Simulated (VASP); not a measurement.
Set up this calculation in VASP 6.6.1, as the native input.

```yaml
Task: single point
Functional: PBEsol
Potentials_or_basis: VASP PAW PBE potentials, release 64 (Y_sv, As)
Cutoff: 520 eV
k_mesh: 8 × 8 × 8
Occupations: fermi-dirac, width 0.05 eV
Spin: no spin polarisation
Dipole_correction: no
Further_INCAR_settings: ALGO = Normal; EDIFF = 1e-07; NBANDS = 15
```

The structure of YAs lies in POSCAR:

```
YAs
1.0
    0.0000000000      2.9050000000      2.9050000000
    2.9050000000      0.0000000000      2.9050000000
    2.9050000000      2.9050000000      0.0000000000
Y As
1 1
Direct
    0.5000000000      0.5000000000      0.5000000000
    0.0000000000      0.0000000000      0.0000000000
```

The input as run:

INCAR

```
PREC = Accurate
ENCUT = 520
EDIFF = 1E-7
ISMEAR = -1
SIGMA = 0.05
LREAL = False
LASPH = True
NELM = 100
ALGO = Normal
ISIF = 2
LWAVE = False
LCHARG = False
GGA = PS
NBANDS = 15
```

KPOINTS

```
Automatic mesh
0
Gamma
  8 8 8
```

Potentials or basis: VASP PAW PBE potentials, release 64 (Y_sv, As).

The run is started by

```bash
$ cat potpaw_PBE.64/Y_sv/POTCAR potpaw_PBE.64/As/POTCAR > POTCAR
$ mpirun -np 1 vasp_std > vasp.out
```

Results of the run:

```yaml
Pressure: -2.4 GPa
Band_gap_on_the_k_mesh: none (metal or under the smearing width)
```

Caveat: the PAW data sets were made with another functional, which shifts forces and pressure a little.

Run time: 10 s on 1 thread of Intel(R) Xeon(R) 6975P-C (Granite Rapids), with other jobs on the host, peak memory 0.2 GiB.
